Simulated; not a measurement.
Tl and its substituted relatives

Level of theory: DFT PBE+D3(BJ), scalar-relativistic, plane waves, PAW. Run with 420 eV cutoff, 14×14×14 k-mesh, Gaussian smearing of 0.10 eV, no spin polarisation.

Starting point, cell and atoms relaxed:

```
CELL_PARAMETERS angstrom
0.00000 2.44827 2.44827
2.44827 0.00000 2.44827
2.44827 2.44827 0.00000
ATOMIC_POSITIONS crystal
Tl 0.00000 0.00000 0.00000
```

Each substitution replaces an element on all its sites; cell and atoms are then relaxed within the symmetry of the start. The crystals needn't be the stable forms of their compositions. Lengths are those of the primitive cell. Mesh and smearing follow each crystal's size and gap, and all runs are without spin polarisation.

Spin-orbit coupling is left out, which matters for the bands and energies of heavy elements.

(1) Give the relaxed structure after Tl→Ga.

(2) Give the relaxed structure after Tl→Ag.

## Answers

(1)
```
CELL_PARAMETERS angstrom
0.00000 2.08083 2.08083
2.08083 0.00000 2.08083
2.08083 2.08083 0.00000
ATOMIC_POSITIONS crystal
Ga 0.00000 0.00000 0.00000
```
It takes space group Fm-3m (No. 225, cubic). Conventional cell: a = 4.162 Å, b = 4.162 Å, c = 4.162 Å, α = 90.00°, β = 90.00°, γ = 90.00°. Ga (site symmetry m-3m) has 12 Ga at 2.94 Å as nearest neighbours.

(2)
```
CELL_PARAMETERS angstrom
0.00000 2.03664 2.03664
2.03664 0.00000 2.03664
2.03664 2.03664 0.00000
ATOMIC_POSITIONS crystal
Ag 0.00000 0.00000 0.00000
```
The structure is cubic, space group Fm-3m (No. 225). The conventional cell has a = 4.073 Å, b = 4.073 Å, c = 4.073 Å, α = 90.00°, β = 90.00°, γ = 90.00°. Around Ag (site symmetry m-3m) lie 12 Ag at 2.88 Å.

Cost: 6 of the runs behind this (PBE+D3(BJ) cell relaxation) took 6 to 19 s of wall time each (median 13 s), on one thread of Arm Neoverse V2 (where recorded). Launch command of the longest: `dft run input.yaml --threads 1 --pin off --max-ram 1331MiB --backend cpu --events-out ev --progress --plain --runs-dir out`. Some hosts were shared with other jobs. The program was a development build.
